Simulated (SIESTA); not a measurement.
Crystal: ReSe2.

```
CELL_PARAMETERS angstrom
6.60650 0.00000 0.00000
-3.25054 5.88107 0.00000
-1.73319 -1.20207 6.38798
ATOMIC_POSITIONS crystal
Re 0.25260 0.69730 0.50570
Re 0.74740 0.30270 0.49430
Re 0.69620 0.69800 0.50630
Re 0.30380 0.30200 0.49370
Se 0.01070 0.87790 0.29110
Se 0.98930 0.12210 0.70890
Se 0.01700 0.63800 0.77800
Se 0.98300 0.36200 0.22200
Se 0.51250 0.64000 0.77720
Se 0.48750 0.36000 0.22280
Se 0.51070 0.87790 0.29110
Se 0.48930 0.12210 0.70890
```

Program: SIESTA 5.4.2. Alike in all runs: task band structure; cell as given; smearing fermi-dirac 0.05 eV; grid cutoff 800 Ry; energy shift 0.002 Ry.

Task: Order these runs on this cell by their pressure, lowest first.
A. level vdW-DF-C09; potentials or basis PseudoDojo 0.4 standard (PBE files), DZP (energy shift 0.002 Ry); spin off; k mesh 5 × 5 × 4
B. level PBEGcGxLO; potentials or basis PseudoDojo 0.4 standard (PBE files), DZP (energy shift 0.002 Ry); spin off; k mesh 5 × 5 × 4
C. level PBEsol; potentials or basis PseudoDojo 0.4 standard (PBEsol files, fully relativistic), TZP (energy shift 0.002 Ry); spin non-collinear, zero start, SOC; k mesh 4 × 4 × 3

Result: C (7.4 GPa), B (9.9 GPa), A (11.8 GPa).

Caveats: semicore shells carry a single zeta, which can move pressures by several GPa and volumes by a few percent; the basis of atomic orbitals isn't converged, which shifts pressures, moduli and gaps; the potentials were made for another functional, which shifts forces and pressure (some runs).

Runs at the PBE level aren't shown here.

Wall-clock times with 12 atoms in the input: PBEGcGxLO band structure, 3.2 min on one thread of Intel Xeon 6975P-C (Granite Rapids); vdW-DF-C09 band structure, 6.4 min on one thread of Intel Xeon Platinum 8488C (Sapphire Rapids); PBEsol band structure with spin-orbit coupling, 14 min on one thread of Intel Xeon 6975P-C (Granite Rapids). The times give a sense of scale, and aren't a controlled comparison. The hosts were shared with other jobs, which can slow a run.
